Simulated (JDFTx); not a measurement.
SiC (Moissanite 3C):

```
CELL_PARAMETERS angstrom
0.00000 2.17900 2.17900
2.17900 0.00000 2.17900
2.17900 2.17900 0.00000
ATOMIC_POSITIONS crystal
Si 0.00000 0.00000 0.00000
C 0.75000 0.75000 0.75000
```

Base run:

* Program: JDFTx 1.7.0 (patched build)
* Functional: PBEsol
* Potentials or basis: PseudoDojo-SR-PBEsol-0.4.1-standard with smoothed tails
* Cutoff: 1116 eV
* Density cutoff: 8925 eV
* k mesh: 10 × 10 × 10
* Occupations: fermi-dirac, width 0.05 eV
* Spin: no spin polarisation

Its results: band gap on the k mesh 1.24 eV, indirect (least direct gap 4.46 eV); pressure -0.1 GPa.

Task: The run is repeated on the same cell with these changes: functional from PBEsol to r2SCAN; potentials or basis from PseudoDojo-SR-PBEsol-0.4.1-standard with smoothed tails to SG15-PBE-1.2 with smoothed tails; cutoff from 1116 eV to 1361 eV; density cutoff from 8925 eV to 10885 eV. What comes out?

Result: Band gap on the k mesh 1.72 eV, indirect (least direct gap 5.08 eV); pressure 1.2 GPa.

Caveats: the empty levels aren't tightly converged (some runs); the potentials were made for another functional, which shifts forces and pressure (some runs).

A k mesh can miss the band edges.

Wall times with 2 atoms in the input: PBEsol single point, 30 s; r2SCAN single point, 1.8 min. They ran on one thread of AMD EPYC 7R43 (Zen 3). Launch command: `jdftx -c 1 -i SiC.in -o SiC.out`. Each time covers all that its run computed. The hosts were shared with other jobs, which can slow a run.
